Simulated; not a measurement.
# V3Si, space group Im-3m: an all-electron LAPW single point

Computed with the program's Python interface.

Typed at the interpreter:
```pycon
>>> from collections import Counter
>>> import warnings
>>> import dft as az
>>> warnings.simplefilter("ignore", az.DeckWarning)
>>> cell = (
...     az.Lattice.bcc(4.921972)
...     .space_group(229)
...     .atom("V", (0.0, 0.0, 0.5))
...     .atom("Si", (0.0, 0.0, 0.0))
...     .primitive()
...     .moments(V=1.5)
... )
>>> job = (
...     cell.calculation()
...     .spin("collinear")
...     .occupations(az.OccupationsMethod.FERMI_DIRAC, width=0.1)
...     .functional("pbesol")
...     .kpoints(density=3.1)
...     .pseudopotentials("all_electron", lapw=True)
... )
>>> def show(event):
...     row = event["data"]
...     if event["event"] == "scf_iter" and row.get("harris_foulkes_ev") is not None:
...         print(f"  iteration {row['iter']:3d}  Harris-Foulkes {row['harris_foulkes_ev']:.5f} eV  residual {row['dr2_ev']:.2e}")
...
>>> res = job.session().plan().execute(on_event=show)
  iteration   1  Harris-Foulkes -85290.62334 eV  residual 3.71e-01
  iteration   2  Harris-Foulkes -85290.40300 eV  residual 2.53e-01
  iteration   3  Harris-Foulkes -85290.27106 eV  residual 1.29e-01
  iteration   4  Harris-Foulkes -85290.21901 eV  residual 3.60e-03
  iteration   5  Harris-Foulkes -85290.21984 eV  residual 3.11e-04
  iteration   6  Harris-Foulkes -85290.21989 eV  residual 5.47e-05
  iteration   7  Harris-Foulkes -85290.21990 eV  residual 3.40e-06
  iteration   8  Harris-Foulkes -85290.21990 eV  residual 4.57e-07
  iteration   9  Harris-Foulkes -85290.21990 eV  residual 1.28e-08
  iteration  10  Harris-Foulkes -85290.21990 eV  residual 4.27e-10
  iteration  11  Harris-Foulkes -85290.21990 eV  residual 7.41e-11
RunWarning: the starting moments were not kept: the SCF closed with an absolute magnetisation of 2.0e-6 μB, where they sum to 4.5 μB in size (3 sites). That is at most 0.1 of that sum. Measured as dr2_m measures the in/out step, that magnetisation stands 1.3e-13 eV from none, at or under the dr2_threshold of 1.0e-7 eV: it is no larger than a step whose dr2_m would equal this threshold. The system [...]
>>> data = res.report
>>> data["n_kpoints"], data["n_symmetry_ops"], data["n_pw"]
(16, 48, 887)
>>> data["kpoints_frac"][:4]
[[0.0, 0.0, 0.0], [0.0, 0.0, 0.16666666666666666], [0.0, 0.0, 0.3333333333333333], [0.0, 0.0, -0.5]]
>>> res.unlabelled_reasons
['no_forces']
>>> print("%-22s %14.5f eV" % ("F = E - TS", data["free_energy_ev"]))
F = E - TS               -85290.21990 eV
>>> print("%-22s %14.5f eV" % ("E", data["internal_energy_ev"]))
E                        -85290.08059 eV
>>> print("%-22s %14.5f eV" % ("Harris-Foulkes", data["harris_foulkes_ev"]))
Harris-Foulkes           -85290.21990 eV
>>> print("%-22s %14.5f eV" % ("Fermi level", data["fermi_energy_ev"]))
Fermi level                  14.49519 eV
>>> print(f"net moment {data['magnetization_mub']:.3f} muB, absolute {data['absolute_magnetization_mub']:.3f} muB")
net moment 0.000 muB, absolute 0.000 muB
>>> for index, (site, m) in enumerate(zip(res.lattice.sites, data["site_moments_mub"])):
...     print(f"  {index:2d} {site.symbol:2s} {m:7.3f}")
...
   0 V    0.000
   1 V    0.000
   2 V    0.000
   3 Si   0.000
>>> told = Counter((n["data"]["severity"], n["data"]["kind"]) for n in res.notices if n["event"] == "notice")
>>> for (severity, kind), count in sorted(told.items()):
...     print(f"{severity:8s} {kind} x{count}")
...
audit    band_cg_iterations x1
audit    basis_enlarged x1
audit    preconditioner_resolved x1
warning  seeded_moment_not_kept x1
>>> errors = data["lapw_basis_errors"]
>>> print(f"estimated basis error {1000 * errors['total_ev_per_atom']:.3f} meV/atom, target {1000 * errors['basis_error_target_ev_per_atom']:.3f}")
estimated basis error 0.069 meV/atom, target 0.250
>>> for sphere in errors["spheres"]:
...     print(f"  {sphere['species']:2s} muffin-tin radius {sphere['muffin_tin_radius_ang']:.3f} A, core shells {sphere['core_shells']}")
...
  Si muffin-tin radius 1.230 A, core shells 1
  V  muffin-tin radius 1.230 A, core shells 2
```

Reading the output:
- All-electron totals depend on functional, relativistic treatment and basis; only differences at equal settings carry meaning.
- The SCF didn't keep the moments it started from (some shrank, vanished or turned); what is printed is the state reached.
- For a metal this k-point mesh is coarse: on a finer one energies can move by several to tens of meV an atom and pressures by half a GPa or more, differences at one mesh by less.
- Only differences from the Fermi energy are physical; the zero of the scale is a convention.
- This cell is a computed structure, which may not be the phase found in nature.
- Warnings are shown shortened and without file and line.
- The script silences the warnings on its input, which a real study should read.
- Hardware and time: 20 s on 1 thread of Intel(R) Xeon(R) 6975P-C (Granite Rapids) (shared host), peak memory 0.68 GiB.

(Lines on the test bed's own set-up are left out of the output.)
